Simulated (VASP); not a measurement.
# FeBiO3 (R-3m) in VASP: reference runs

Reference runs on FeBiO3: the cell as given and a disturbed copy.

Program: VASP 6.6.1. These are calculated values, not measurements. Logs are shortened: lines on timing, memory, paths and dates and some standing lists are left out, and cuts for length are marked.

### 1 The crystal as given

Symmetry: R-3m, No. 166, trigonal system. The conventional cell has a = 5.569 Å, b = 5.569 Å, c = 6.893 Å, α = 90.00°, β = 90.00°, γ = 120.00°. Around Bi (site symmetry -3m) lie 12 O at 2.78 to 2.80 Å. Fe (site symmetry -3m) has 6 O at 1.98 Å as nearest neighbours. Around O (site symmetry 2/m) lie 2 Fe at 1.98 Å.

Measurements of this composition are mostly on another form, of space group No. 161.

### 2 Single point, PBE, collinear spin, ferromagnetic start

Contents of INCAR:

```
PREC = Accurate
ENCUT = 520
EDIFF = 1E-7
ISMEAR = -1
SIGMA = 0.05
LREAL = F
LASPH = T
NELM = 100
ALGO = Normal
ISIF = 2
LWAVE = F
LCHARG = F
ISPIN = 2
MAGMOM = 0 3 0 0 0
LORBIT = 11
LMAXMIX = 4
GGA = PE
NBANDS = 32
```

Contents of KPOINTS:

```
regular mesh
0
Gamma
  7 7 7
```

Contents of POSCAR:

```
FeBiO3
1.0
    2.7847143978      1.6077556072      2.2975621059
   -2.7847143978      1.6077556072      2.2975621059
    0.0000000000     -3.2155112144      2.2975621059
Bi Fe O
1 1 3
Direct
    0.0000000000      0.0000000000      0.0000000000
    0.5000000000      0.5000000000      0.5000000000
    0.5000000000      0.5000000000      0.0000000000
    0.5000000000      0.0000000000      0.5000000000
    0.0000000000      0.5000000000      0.5000000000
```

Potentials or basis: VASP PAW PBE potentials, release 64 (Bi_d, Fe, O).

The run is started by

```sh
cat potpaw_PBE.64/Bi_d/POTCAR potpaw_PBE.64/Fe/POTCAR potpaw_PBE.64/O/POTCAR > POTCAR
mpirun -np 1 vasp_std > vasp.out
```

OUTCAR:

```text
PREC = Accurate
   ENCUT = 520
   EDIFF = 1E-7
   ISMEAR = -1
   LREAL = F
   LASPH = T
   NELM = 100
   ISIF = 2
   ISPIN = 2
   LORBIT = 11
   GGA = PE

 ion  position               nearest neighbor table
   1  0.000  0.000  0.000-   3 2.78   3 2.78   4 2.78   5 2.78   5 2.78   4 2.78   5 2.80   4 2.80
                             5 2.80   4 2.80   3 2.80   3 2.80   2 3.41   2 3.41   2 3.41   2 3.41
   2  0.500  0.500  0.500-   4 1.98   5 1.98   4 1.98   5 1.98   3 1.98   3 1.98   1 3.41   1 3.41
                             1 3.41   1 3.41   1 3.41   1 3.41   1 3.45   1 3.45
   3  0.500  0.500  0.000-   2 1.98   2 1.98   1 2.78   1 2.78   1 2.80   1 2.80
   4  0.500  0.000  0.500-   2 1.98   2 1.98   1 2.78   1 2.78   1 2.80   1 2.80
   5  0.000  0.500  0.500-   2 1.98   2 1.98   1 2.78   1 2.78   1 2.80   1 2.80

  LATTYP: Found a trigonal (rhomboedric) cell.
 ALAT       =     3.9520000000
 COS(alpha) =     0.0069812603

  Lattice vectors:

 A1 = (   2.7847143978,   1.6077556072,   2.2975621059)
 A2 = (  -2.7847143978,   1.6077556072,   2.2975621059)
 A3 = (   0.0000000000,  -3.2155112144,   2.2975621059)

Analysis of symmetry for initial positions (statically):
=====================================================================
 Subroutine PRICEL returns:
 Original cell was already a primitive cell.

 Routine SETGRP: Setting up the symmetry group for a
 trigonal (rhombohedral) supercell.

 Subroutine GETGRP returns: Found 12 space group operations
 (whereof 12 operations were pure point group operations)
 out of a pool of 12 trial point group operations.

The static configuration has the point symmetry D_3d.

Analysis of symmetry for dynamics (positions and initial velocities):
=====================================================================
 Subroutine PRICEL returns:
 Original cell was already a primitive cell.

 Routine SETGRP: Setting up the symmetry group for a
 trigonal (rhombohedral) supercell.

 Subroutine GETGRP returns: Found 12 space group operations
 (whereof 12 operations were pure point group operations)
 out of a pool of 12 trial point group operations.

The dynamic configuration has the point symmetry D_3d.

Analysis of structural, dynamic, and magnetic symmetry:
=====================================================================
 Subroutine PRICEL returns:
 Original cell was already a primitive cell.

 Routine SETGRP: Setting up the symmetry group for a
 trigonal (rhombohedral) supercell.

 Subroutine GETGRP returns: Found 12 space group operations
 (whereof 12 operations were pure point group operations)
 out of a pool of 12 trial point group operations.

The overall configuration has the point symmetry D_3d.

 Subroutine INISYM returns: Found 12 space group operations
 (whereof 12 operations are pure point group operations),
 and found     1 'primitive' translations

----------------------------------------------------------------------------------------

                                     Primitive cell

  volume of cell :      61.7190

  direct lattice vectors                    reciprocal lattice vectors
     2.784714398  1.607755607  2.297562106     0.179551627  0.103664180  0.145081316
    -2.784714398  1.607755607  2.297562106    -0.179551627  0.103664180  0.145081316
     0.000000000 -3.215511214  2.297562106     0.000000000 -0.207328360  0.145081316

  length of vectors
     3.952000000  3.952000000  3.952000000     0.253048685  0.253048685  0.253048685

  position of ions in fractional coordinates (direct lattice)
     0.000000000  0.000000000  0.000000000
     0.500000000  0.500000000  0.500000000
     0.500000000  0.500000000  1.000000000
     0.500000000  1.000000000  0.500000000
     1.000000000  0.500000000  0.500000000

  ion indices of the primitive-cell ions
   primitive index   ion index
                 1           1
                 2           2
                 3           3
                 4           4
                 5           5

----------------------------------------------------------------------------------------

 KPOINTS: regular mesh

Automatic generation of k-mesh.
 Grid dimensions read from file:
 generate k-points for:    7    7    7

 Generating k-lattice:

  Cartesian coordinates                     Fractional coordinates (reciprocal lattice)
     0.025650232  0.014809169  0.020725902     0.142857143 -0.000000000  0.000000000
    -0.025650232  0.014809169  0.020725902    -0.000000000  0.142857143  0.000000000
     0.000000000 -0.029618337  0.020725902     0.000000000  0.000000000  0.142857143

  Length of vectors
     0.036149812  0.036149812  0.036149812

  Shift w.r.t. Gamma in fractional coordinates (k-lattice)
     0.000000000  0.000000000  0.000000000

 Subroutine IBZKPT returns following result:
 ===========================================

 Found     44 irreducible k-points:

 Following reciprocal coordinates:
            Coordinates               Weight
  0.000000  0.000000  0.000000      1.000000
  0.142857 -0.000000  0.000000      6.000000
  0.285714  0.000000  0.000000      6.000000
  0.428571  0.000000  0.000000      6.000000
  0.142857  0.142857  0.000000      6.000000
  0.285714  0.142857  0.000000     12.000000
[... 36 lines left out ...]
  0.428571  0.428571  0.428571      2.000000
 -0.428571  0.428571  0.428571      6.000000
   k-points           NKPTS =     44   k-points in BZ     NKDIM =     44   number of bands    NBANDS=     32
   number of dos      NEDOS =    301   number of ions     NIONS =      5
   total plane-waves  NPLWV =  27000
   dimension x,y,z NGX =    30 NGY =   30 NGZ =   30
   dimension x,y,z NGXF=    60 NGYF=   60 NGZF=   60
   ions per type =               1   1   3
   NGX,Y,Z   is equivalent  to a cutoff of  12.62, 12.62, 12.62 a.u.
   NGXF,Y,Z  is equivalent  to a cutoff of  25.24, 25.24, 25.24 a.u.
 SYSTEM =  unknown system
   PREC   = accura    normal or accurate (medium, high low for compatibility)
   ISTART =      0    job   : 0-new  1-cont  2-samecut
   ICHARG =      2    charge: 1-file 2-atom 10-const
   ISPIN  =      2    spin polarized calculation?
   LNONCOLLINEAR =      F non collinear calculations
   LSORBIT =      F    spin-orbit coupling
   LASPH  =      T    aspherical Exc in radial PAW
   ENCUT  =  520.0 eV  38.22 Ry    6.18 a.u.   7.35  7.35  7.35*2*pi/ulx,y,z
   NELM   =    100;   NELMIN=  2; NELMDL= -5     # of ELM steps
   EDIFF  = 0.1E-06   stopping-criterion for ELM
   LREAL  =      F    real-space projection
   EDIFFG = 0.1E-05   stopping-criterion for IOM
   NSW    =      0    number of steps for IOM
   IBRION =     -1    ionic relax: 0-MD 1-quasi-New 2-CG
   NFREE  =      0    steps in history (QN), initial steepest desc. (CG)
   ISIF   =      2    stress and relaxation
   ISYM   =      2    0-nonsym 1-usesym 2-fastsym
   POTIM  = 0.5000    time-step for ionic-motion
   TEBEG  =    0.0;   TEEND  =   0.0 temperature during run
   PSTRESS=    0.0 pullay stress
   NELECT =      41.0000    total number of electrons
   NUPDOWN=      -1.0000    fix difference up-down
   EMIN   =  10.00;   EMAX   =-10.00  energy-range for DOS
   EFERMI =   0.00;   METHOD = LEGACY
   ISMEAR =    -1;   SIGMA  =   0.05  broadening in eV -4-tet -1-fermi 0-gaus
   EFERMI_NEDOS =   21; number of points for ismear=-14 and -15
   IALGO  =     38    algorithm
   IMIX   =      4    mixing-type and parameters
     AMIX     =   0.40;   BMIX     =  1.00
     AMIX_MAG =   1.60;   BMIX_MAG =  1.00
  volume/ion in A,a.u.               =      12.34        83.30
  Fermi-wavevector in a.u.,A,eV,Ry     =   1.428443  2.699367 27.762017  2.040451
  Thomas-Fermi vector in A             =   2.548505
   LORBIT       =     11    0 simple, 1 ext, 2 COOP (PROOUT), +10 PAW based schemes
   GGA     = PE    functional components
   LHFCALC =     F    Hartree Fock is set to
   AEXX    =    0.0000 exact exchange contribution
   IVDW    =     0    specifies the selected vdW correction
   LEPSILON=     F    determine dielectric tensor
   LRPA    =     F    only Hartree local field effects (RPA)
 spin polarized calculation
  energy-cutoff  :      520.00
  volume of cell :       61.72
 maximum number of plane-waves:      1689
 NGX is ok and might be reduce to    30
   NGX = 15   NGY = 15   NGZ = 15

 number of electron      40.9999999 magnetization       3.2798057

 Free energy of the ion-electron system (eV)
  ---------------------------------------------------
  ext. energy  EPLUGINS =         0.00000000
  ---------------------------------------------------
  free energy    TOTEN  =       -32.15074868 eV

  energy without entropy =      -32.13239525  energy(sigma->0) =      -32.14157197

 E-fermi :   7.1760     XC(G=0): -11.5559

 val. band max:        7.1754991157   @ k =   0.4286   0.0000   0.0000
 cond. band min:       7.2545287412   @ k =  -0.2857   0.2857   0.0000
 fundamental gap:      0.0790296255
 Fermi energy:         7.1760431871

 spin component 1

 k-point     1 :       0.0000    0.0000    0.0000
  band No.  band energies     occupation
      1     -17.2900      1.00000
      2     -17.2900      1.00000
      3     -17.2299      1.00000
      4     -17.2276      1.00000
      5     -17.2276      1.00000
      6     -12.7171      1.00000
[... 1389 lines left out ...]
     31      20.0114      0.00000
     32      21.1060      0.00000

 [... further k-points ...]

 spin component 2

 k-point     1 :       0.0000    0.0000    0.0000
  band No.  band energies     occupation
      1     -17.2892      1.00000
      2     -17.2892      1.00000
      3     -17.2311      1.00000
      4     -17.2296      1.00000
      5     -17.2296      1.00000
      6     -12.5624      1.00000
[... 1389 lines left out ...]
     31      20.0604      0.00000
     32      21.1527      0.00000

 [... further k-points ...]
[... 5 lines left out ...]
  --------------------------------------------------------------------------------------
  -------------------------------------------------------------------------------------
  Total       -3.5471608     -3.5471608     -3.9367759      0.0000000     -0.0000000      0.0000000
  in kB      -92.0814713    -92.0814713   -102.1955700      0.0000000     -0.0000000      0.0000000
  external PRESSURE =     -95.4528375 kB  Pullay stress =       0.0000000 kB

 VOLUME and BASIS-vectors are now :
 -----------------------------------------------------------------------------
  energy-cutoff  :      520.00
  volume of cell :       61.72
      direct lattice vectors                 reciprocal lattice vectors
     2.784714398  1.607755607  2.297562106     0.179551627  0.103664180  0.145081316
    -2.784714398  1.607755607  2.297562106    -0.179551627  0.103664180  0.145081316
     0.000000000 -3.215511214  2.297562106     0.000000000 -0.207328360  0.145081316

 POSITION                                       TOTAL-FORCE (eV/Angst)
 -----------------------------------------------------------------------------------
      0.00000      0.00000      0.00000        -0.000000      0.000000     -0.000000
      0.00000      0.00000      3.44634        -0.000000      0.000000      0.000000
      0.00000      1.60776      2.29756        -0.000000     -0.000000     -0.000000
      1.39236     -0.80388      2.29756         0.000000     -0.000000     -0.000000
     -1.39236     -0.80388      2.29756         0.000000     -0.000000      0.000000
 -----------------------------------------------------------------------------------
    total drift:                               -0.000000      0.000000      0.000000

  FREE ENERGIE OF THE ION-ELECTRON SYSTEM (eV)
  ---------------------------------------------------
  free  energy   TOTEN  =       -32.1507486834 eV

  energy  without entropy=      -32.1323952518  energy(sigma->0) =      -32.14157197

 total charge

# of ion       s       p       d       tot
------------------------------------------
    1        1.665   0.690   9.961  12.317
    2        0.379   0.572   6.051   7.002
    3        1.579   3.360   0.000   4.939
    4        1.579   3.360   0.000   4.939
    5        1.579   3.360   0.000   4.939
--------------------------------------------------
tot          6.782  11.342  16.012  34.136

 magnetization (x)

# of ion       s       p       d       tot
------------------------------------------
    1        0.002  -0.006   0.000  -0.004
    2        0.022   0.023   2.903   2.948
    3        0.010   0.070   0.000   0.081
    4        0.010   0.070   0.000   0.081
    5        0.010   0.070   0.000   0.081
--------------------------------------------------
tot          0.055   0.227   2.903   3.185
```

Run time: 2 min. Hardware: 1 thread of Intel Xeon Platinum 8559C (Emerald Rapids), shared host; peak memory 0.28 GiB.

What came out:

```
Free energy                                           : -32.1507 eV
Pressure                                              : -9.5 GPa
Band gap on the k mesh                                : none (metal or under the smearing width)
Net moment                                            : 3.28 μB per cell
Site moments                                          : Bi -0.00; Fe +2.95; O +0.08 μB
Valence electrons inside the program's atomic spheres : Bi 12.32; Fe 7.00; O 4.94
```

Stress tensor (GPa, compression positive):
```
 -9.21   0.00   0.00
  0.00  -9.21   0.00
  0.00   0.00 -10.22
```

Caveat: spin-orbit coupling is left out, which moves the levels of the heavy elements; a cell with one magnetic atom can't hold antiferromagnetic order, which such compounds often take; semilocal functionals often make such compounds metallic where correlation or magnetic order opens a gap, which also shifts bond lengths. With open d or f shells a metallic result of PBE can be an artefact of self-interaction; +U or a hybrid may open a gap.

### 3 Single point, PBE, collinear spin, ferromagnetic start (atoms moved at random, drawn with an rms of 0.05 Å)

Contents of INCAR:

```
PREC = Accurate ; ENCUT = 520
EDIFF = 1E-7 ; ISMEAR = -1
SIGMA = 0.05 ; LREAL = False
LASPH = True ; NELM = 150
ALGO = Normal ; ISIF = 2
LWAVE = False ; LCHARG = True
ISPIN = 2 ; MAGMOM = 0 3 0 0 0
LORBIT = 11 ; LMAXMIX = 4
GGA = PE ; LELF = True
LVHAR = True ; NBANDS = 32
```

KPOINTS is that of step 2.

Contents of POSCAR:

```
FeBiO3
1.0
    2.7847143978      1.6077556072      2.2975621059
   -2.7847143978      1.6077556072      2.2975621059
    0.0000000000     -3.2155112144      2.2975621059
Bi Fe O
1 1 3
Direct
   -0.0072790000     -0.0054720000      0.0054000000
    0.5025890000      0.4960950000      0.5047830000
    0.4987640000      0.5025960000      0.0039270000
    0.5014930000      0.0004680000      0.5055090000
   -0.0074550000      0.4923520000      0.4971830000
```

Potentials or basis: VASP PAW PBE potentials, release 64 (Bi_d, Fe, O).

The run is started by

```sh
cat potpaw_PBE.64/Bi_d/POTCAR potpaw_PBE.64/Fe/POTCAR potpaw_PBE.64/O/POTCAR > POTCAR
mpirun -np 1 vasp_std > vasp.out
```

It took 7.3 min on 1 thread of Intel Xeon Platinum 8559C (Emerald Rapids), shared host; peak memory 0.57 GiB.

Results (log left out):

```
Free energy                                           : -32.1419 eV
Pressure                                              : -9.4 GPa
Largest force                                         : 0.442 eV/Å
Band gap on the k mesh                                : none (metal or under the smearing width)
Net moment                                            : 3.28 μB per cell
Site moments                                          : Bi -0.00; Fe +2.94; O +0.08 μB
Valence electrons inside the program's atomic spheres : Bi 12.32; Fe 7.01; O 4.94
```

Forces on the atoms (eV/Å):
```
Bi  -0.034 -0.139 -0.034
Fe  -0.388 -0.059 -0.202
O    0.014  0.048  0.034
O    0.160 -0.043 -0.101
O    0.248  0.193  0.304
```

Stress tensor (GPa, compression positive):
```
 -9.01   0.04   0.08
  0.04  -9.06   0.08
  0.08   0.08 -10.03
```

Levels at points of the mesh, in eV from the Fermi level:
Spin up:
| k point | band 18 | band 19 | band 20 | band 21 | band 22 | band 23 | band 24 | band 25 | band 26 | band 27 |
| --- | --- | --- | --- | --- | --- | --- | --- | --- | --- | --- |
| (0.00, 0.00, 0.00) | -3.07 | -2.88 | -2.82 | -2.76 | -2.48 | -2.41 | 3.62 | 3.71 | 3.72 | 7.22 |
Spin down:
```tsv
k point	band 16	band 17	band 18	band 19	band 20	band 21	band 22	band 23
(0.00, 0.00, 0.00)	-2.74	-2.69	-2.68	-0.68	-0.68	-0.66	0.48	0.49
```

Caveat: spin-orbit coupling is left out, which moves the levels of the heavy elements; a cell with one magnetic atom can't hold antiferromagnetic order, which such compounds often take; semilocal functionals often make such compounds metallic where correlation or magnetic order opens a gap, which also shifts bond lengths.
